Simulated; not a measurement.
SiH3Cl on a (111) slab of ZnSe (F-43m (No. 216)), 4 planes, outer planes Zn (top) and Se (bottom), 1 a cell of 55.4 Å², relaxed and still whole (its atoms last):

```
CELL_PARAMETERS angstrom
7.99728 0.00000 0.00000
-3.99864 6.92585 0.00000
0.00000 0.00000 24.17130
ATOMIC_POSITIONS crystal
Se 0.50000 0.00000 0.33097
Se 0.50000 0.50000 0.33097
Se 0.00000 0.00000 0.33097
Se 0.00000 0.50000 0.33097
Zn 0.16667 0.83333 0.36474
Zn 0.16667 0.33333 0.36474
Zn 0.66667 0.83333 0.36474
Zn 0.66667 0.33333 0.36474
Se 0.66330 0.83735 0.47376
Se 0.64877 0.32454 0.47761
Se 0.17608 0.85165 0.47753
Se 0.17504 0.32521 0.47815
Zn 0.31970 0.66011 0.45533
Zn 0.33250 0.16821 0.42576
Zn 0.83582 0.66479 0.46316
Zn 0.84023 0.18098 0.45524
Si 0.96754 0.54054 0.61865
Cl 0.82016 0.68821 0.60409
H 0.01040 0.48276 0.56435
H 0.84114 0.36730 0.65269
H 0.14939 0.67244 0.64856
```

All numbers below come from DFT PBE+D3(BJ), scalar-relativistic, plane waves, PAW. Cutoff 420 eV; k points 2×2×1 on the computed 21-atom cell (Γ-centred); Gaussian smearing, width 0.05 eV; no spin polarisation. The cell repeats along c with a dipole correction in the vacuum.

It binds with 0.33 eV a molecule against the clean slab and the free molecule (no zero-point or thermal terms); its shortest contact is H–Se 3.05 Å. Take first-order desorption with no barrier to adsorption, no reaction on the face and an assumed prefactor of 10^13 s⁻¹.

(1) How long does a molecule stay at 300 K?

(2) Where does its peak lie in a desorption experiment heated at 5 K/s?

(3) Is this physisorption or chemisorption?

The clean reference is an ideal cut relaxed in this small cell. Real faces with dangling bonds reconstruct or are passivated, and a lower clean face would weaken the binding, shorten τ and lower T_p.

## Answers

(1) τ = ν⁻¹·exp(E/k_BT) with k_BT = 0.0259 eV: E/k_BT = 12.8, so τ ≈ 3×10^-8 s. At about one hit a site a second (10⁻⁶ mbar) the coverage is near τ × 1 s⁻¹, so a layer needs roughly 3×10^1 mbar.

(2) The peak obeys E/(k_B·T_p²) = (ν/β)·exp(−E/k_BT_p). Solving gives T_p ≈ 129 K (E/k_BT_p = 29.8). An error of 0.1 eV in E moves it by about 39 K, and larger molecules have larger prefactors, which lowers it.

(3) The tightest contact, Cl–Zn 3.42 Å, is 1.53 times the sum of covalent radii, and deformation and lateral interaction add up to -0.01 eV; under 0.01 e cross the plane between them. This is physisorption.

Wall time of the runs, where recorded: PBE+D3(BJ) single point (3 runs, 5 to 21 atoms), 2.2 to 10 s each; PBE+D3(BJ) cell relaxation (2 atoms), 17 s; PBE+D3(BJ) relaxation (4 runs, 5 to 21 atoms), 32 s to 11 min each. They ran on 4 threads of various AMD EPYC and Intel Xeon processors. Launch command of the longest: `dft run input.yaml --threads 4 --pin off --max-ram 10240MiB --backend cpu --events-out ev --progress --plain --runs-dir out`. The times give a sense of scale, and aren't a controlled comparison. The hosts were shared, so the times are rough. The program was a development build.
